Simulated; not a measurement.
**Mo2N (I4_1/amd) under several functionals**

Plane-wave DFT with scalar-relativistic PAW potentials. The same structure was relaxed (cell and atoms, symmetry kept) in separate runs at each level. No spin polarisation.

Question: How do the levels PBE, PBE+D3(BJ), PBEsol, r2SCAN compare?

Answer:
| level | cutoff (eV) | k mesh | V (Å³/atom) | a (Å) | c (Å) | B0 (GPa) |
| --- | --- | --- | --- | --- | --- | --- |
| PBEsol | 420 | 12×12×12 | 11.769 | 4.213 | 7.955 | – |
| PBE+D3(BJ) | 420 | 12×12×12 | 11.800 | 4.224 | 7.935 | – |
| r2SCAN | 500 | 12×12×12 | 11.959 | 4.254 | 7.929 | 314 |
| PBE | 420 | 12×12×12 | 12.106 | 4.253 | 8.029 | 290 |

The usual order of volumes, PBEsol < PBE, holds here (11.769, 12.106 Å³/atom). As a rule PBEsol, built on the gradient expansion of slowly varying densities, lies between LDA and PBE; PBE's stronger gradient term for exchange weakens bonds. Adding D3 to PBE changes the volume by -2.5 %; the term is attractive, so it pulls cells in. In metals the pairwise form ignores screening by the conduction electrons and often pulls in too far. r2SCAN lies 1.2 % under PBE in volume. B0 goes from 313.9 to 289.9 GPa as the volume grows by 1.2 %; on one curve with B' = 4.6 the volume alone, B ∝ V^(−B'), would give 296.7 GPa, and the rest of the difference is the functional's own stiffness.

Time and hardware: 15 of the runs behind this (inputs of 6 atoms) took 1.8 to 4.5 min of wall time each (median 2.2 min), on one thread of Arm Neoverse V1 or Intel Xeon Platinum 8488C (Sapphire Rapids), where recorded. Some hosts were shared with other jobs. The program was a development build.
